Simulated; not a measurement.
H2O on a (100) slab of TaC (Fm-3m (No. 225)), 3 planes, outer planes TaC (top) and TaC (bottom), 1 a cell of 39.5 Å², relaxed and still whole (its atoms last):

```xyz
27
Lattice="6.2855 0.0000 0.0000 0.0000 6.2855 0.0000 0.0000 0.0000 22.4445" Properties=species:S:1:pos:R:3 pbc="T T T"
Ta    1.5714    1.5714    8.0000
Ta    1.5714    4.7141    8.0000
Ta    4.7141    1.5714    8.0000
Ta    4.7141    4.7141    8.0000
C     3.1428    3.1428    8.0000
C     3.1428    0.0000    8.0000
C     0.0000    3.1428    8.0000
C     0.0000    0.0000    8.0000
Ta    3.1788    3.1063   10.1655
Ta    3.1803    0.0375   10.1677
Ta   -0.0357    3.1062   10.1652
Ta   -0.0366    0.0372   10.1680
C     4.7145    4.7156   10.1266
C     4.7143    1.5726   10.1164
C     1.5719    4.7153   10.1341
C     1.5716    1.5704   10.1295
Ta    4.7151    4.7091   12.2371
Ta    4.7137    1.5834   12.2904
Ta    1.5727    4.7042   12.2432
Ta    1.5713    1.5657   12.2407
C     0.0104   -0.0129   12.4606
C     0.0104    3.1489   12.4486
C     3.1334   -0.0134   12.4608
C     3.1335    3.1488   12.4491
O    -1.5608    1.3498   14.6372
H    -0.7903    0.7434   14.6720
H    -2.3372    0.7537   14.6931
```

Level of theory: DFT PBE+D3(BJ), scalar-relativistic, plane waves, PAW. Cutoff 420 eV; k points 3×3×1 on the computed 27-atom cell (Γ-centred); Gaussian smearing, width 0.10 eV; no spin polarisation. The cell repeats along c with a dipole correction in the vacuum.

It binds with 0.84 eV a molecule against the clean slab and the free molecule (no zero-point or thermal terms); its shortest contact is O–Ta 2.36 Å. Take first-order desorption with no barrier to adsorption, no reaction on the face and an assumed prefactor of 10^13 s⁻¹.

Problem. How long does a molecule stay at 473 K?

Solution. τ = ν⁻¹·exp(E/k_BT) with k_BT = 0.0408 eV: E/k_BT = 20.6, so τ ≈ 9×10^-5 s. At about one hit a site a second (10⁻⁶ mbar) the coverage is near τ × 1 s⁻¹, so a layer needs roughly 1×10^-2 mbar.

Problem. Where does its peak lie in a desorption experiment heated at 5 K/s?

Solution. The peak obeys E/(k_B·T_p²) = (ν/β)·exp(−E/k_BT_p). Solving gives T_p ≈ 318 K (E/k_BT_p = 30.7). An error of 0.1 eV in E moves it by about 38 K, and larger molecules have larger prefactors, which lowers it.

Problem. Is this physisorption or chemisorption?

Solution. The tightest contact, O–Ta 2.36 Å, is 1.00 times the sum of covalent radii, and deformation and lateral interaction add up to +0.03 eV. This is chemisorption.

The molecule may also break up before it leaves, which wasn't tried.

Wall-clock times, where recorded: PBE+D3(BJ) cell relaxation (2 atoms), 4.9 s on 4 threads; PBE+D3(BJ) single point (3 runs, 3 to 27 atoms), 4.8 to 47 s each on 4 threads; PBE+D3(BJ) relaxation (4 runs, 3 to 27 atoms), 48 s to 20 min each on 1 to 4 threads. They ran on various Intel Xeon processors (where recorded). Launch command of the longest: `dft run input.yaml --threads 4 --pin off --max-ram 10240MiB --backend cpu --events-out ev --progress --plain --runs-dir out`. This isn't a like-for-like benchmark. Some hosts were shared, and the program was a development build.
